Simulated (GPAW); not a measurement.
## CuO: relaxation of cell and atoms with PBE

The system is CuO.

```
CELL_PARAMETERS angstrom
4.16094 0.00000 0.00000
0.00000 4.16094 0.00000
0.00000 0.00000 3.88764
ATOMIC_POSITIONS crystal
Cu 0.50000 0.00000 0.50000
Cu 0.00000 0.50000 0.50000
Cu 0.00000 0.00000 0.00000
O 0.00000 0.00000 0.50000
O 0.50000 0.00000 0.00000
O 0.00000 0.50000 0.00000
```

Measurements of this composition are mostly on another form, of space group No. 15.

```
Program             : GPAW 26.7.0
Task                : relaxation of cell and atoms
Functional          : PBE
Potentials or basis : GPAW PAW data sets (gpaw-data 1.2.1)
Cutoff              : 800 eV
Basis               : pw
k mesh              : 4 × 4 × 4
Occupations         : fermi-dirac, width 0.05 eV
Spin                : no spin polarisation
Target pressure     : 30 GPa
Maxiter             : 150
Optimizer           : BFGS
Fmax                : 0.02 eV/Å
Max steps           : 60
Target pressure     : 30 GPa
Convergence         : density=1e-05 forces=0.0001
```

```yaml
Relaxed_volume: 9.68 Å³/atom
Relaxed_cell: a = 3.853 Å, b = 3.853 Å, c = 3.910 Å, α = 90.00°, β = 90.00°, γ = 90.00°
Space_group_after_relaxing_to_0.05_Å: P4/mmm (No. 123)
Energy_change_on_relaxing_the_enthalpy_is_what_falls: +142.6 meV/atom
Ionic_steps: 9
Pressure_after_relaxing: 30.0 GPa
Band_gap_on_the_k_mesh: none (metal or under the smearing width)
```

Step by step:
```tsv
step	energy change (eV)	largest force (eV/Å)	pressure (GPa)	volume (Å³)
1	0.0000	0.0000	3.77	67.31
2	0.0295	0.0000	5.91	66.43
3	0.6130	0.0000	25.85	60.36
4	0.8276	0.0000	31.16	59.09
5	0.8723	0.0000	32.22	58.76
6	1.0512	0.0000	35.86	57.31
7	0.9939	0.0000	33.92	57.42
8	0.8755	0.0000	30.55	57.96
9	0.8553	0.0000	30.02	58.06
```

Final structure:
```cif
data_structure
_symmetry_space_group_name_H-M 'P 1'
_symmetry_Int_Tables_number 1
_cell_length_a 3.8535
_cell_length_b 3.8535
_cell_length_c 3.9103
_cell_angle_alpha 90.000
_cell_angle_beta 90.000
_cell_angle_gamma 90.000
_cell_volume 58.06
loop_
_atom_site_label
_atom_site_type_symbol
_atom_site_fract_x
_atom_site_fract_y
_atom_site_fract_z
_atom_site_occupancy
Cu1 Cu 0.50000 0.00000 0.50000 1
Cu2 Cu 0.00000 0.50000 0.50000 1
Cu3 Cu 0.00000 0.00000 0.00000 1
O1 O 0.00000 0.00000 0.50000 1
O2 O 0.50000 0.00000 0.00000 1
O3 O 0.00000 0.50000 0.00000 1
```

Levels at points of the mesh, in eV from the Fermi level:
| k point | band 24 | band 25 | band 26 | band 27 | band 28 | band 29 |
| --- | --- | --- | --- | --- | --- | --- |
| (0.00, 0.00, 0.00) | -1.73 | -1.70 | -1.70 | -1.47 | 1.34 | 7.03 |
| (0.00, 0.00, 0.50) | -0.80 | -0.58 | -0.58 | -0.06 | 4.83 | 7.03 |
| (0.50, 0.00, 0.00) | -1.69 | -1.11 | -1.01 | -0.64 | 4.21 | 4.25 |
| (0.50, 0.00, 0.50) | -0.86 | -0.38 | 1.17 | 1.43 | 4.54 | 6.79 |
| (0.50, 0.50, 0.00) | -0.77 | -0.49 | -0.49 | 1.58 | 2.86 | 7.30 |
| (0.50, 0.50, 0.50) | 0.97 | 1.07 | 1.49 | 1.49 | 1.75 | 7.54 |

Run time: 9.4 min on 1 thread of Arm Neoverse V1 (shared host), peak memory 0.29 GiB.

Caveat: the k mesh is coarse (spacing up to 0.40 Å⁻¹), so the values aren't converged; with this Cu data set, volumes or pressures lay over 1.5 % or 2 GPa off other programs in two to four cells of ten; the real-space grid changes only in steps as the cell moves; an odd number of electrons without spin polarisation forces a metal; a magnetic or distorted state may lie lower; the run has no spin polarisation; semilocal functionals often make such compounds metallic where correlation or magnetic order opens a gap, which also shifts bond lengths. With open d or f shells a metallic result of PBE can be an artefact of self-interaction; +U or a hybrid may open a gap.
